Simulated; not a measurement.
CaCN2 (started from an entry of an open crystallographic database), relaxed with r2SCAN+rVV10: space group R-3m (No. 166), trigonal; conventional cell a = 3.660 Å, c = 14.795 Å, 14.30 Å³ an atom. Ca has 6 N at 2.45 Å; C has 2 N at 1.23 Å; N has 1 C at 1.23 Å and 3 Ca at 2.45 Å. The primitive cell holds 4 atoms in 57.21 Å³. Calculated for a static, non-magnetic cell.

Computed values: PBE gives a gap of 3.69 eV and PBE0 (25 % exact exchange) 5.59 eV; one over PBE's mean ε∞ is 0.294. HSE06 (6×6×6) gives a least gap of 4.86 eV and a least direct gap of 5.68 eV.

Task: What is the density?

Result: The cell holds 1 Ca, 1 C, 2 N: M = 1×40.078 + 1×12.011 + 2×14.007 = 80.10 u in V = 57.21 Å³. ρ = 1.66054 × M/V = 1.66054 × 80.10/57.21 = 2.325 g/cm³, for the static r2SCAN+rVV10 lattice.

Task: Taking the gap as linear in the share of unscreened exchange, estimate the gap of the hybrid whose share is 1/ε∞.

Result: The slope is (5.59 − 3.69)/0.25 = 7.60 eV per unit share, so E_g ≈ 3.69 + 7.60 × 0.294 = 5.92 eV. The run with that share gives 5.94 eV (6×6×6 mesh), +0.02 eV from the straight line.

Task: At what wavelength does absorption set in by HSE06, excitons left aside?

Result: λ = 1239.84 eV nm/E: 255 nm for the least gap, where it needs phonons and is weak, and 218 nm for direct transitions. That lies in the ultraviolet, so by this gap the crystal is transparent to visible light.

Cost: 8 timed runs behind this (inputs of 4 atoms) took 2.5 s to 2.1 min of wall time each (median 32 s), on 2 threads of Arm Neoverse V1. For example: PBE band structure, 3.2 s; r2SCAN+rVV10 relaxation, 36 s; HSE06 single point, 1.9 min; PBE0 single point, 2 min. This isn't a like-for-like benchmark. The hosts were shared with other jobs. The program was a development build.
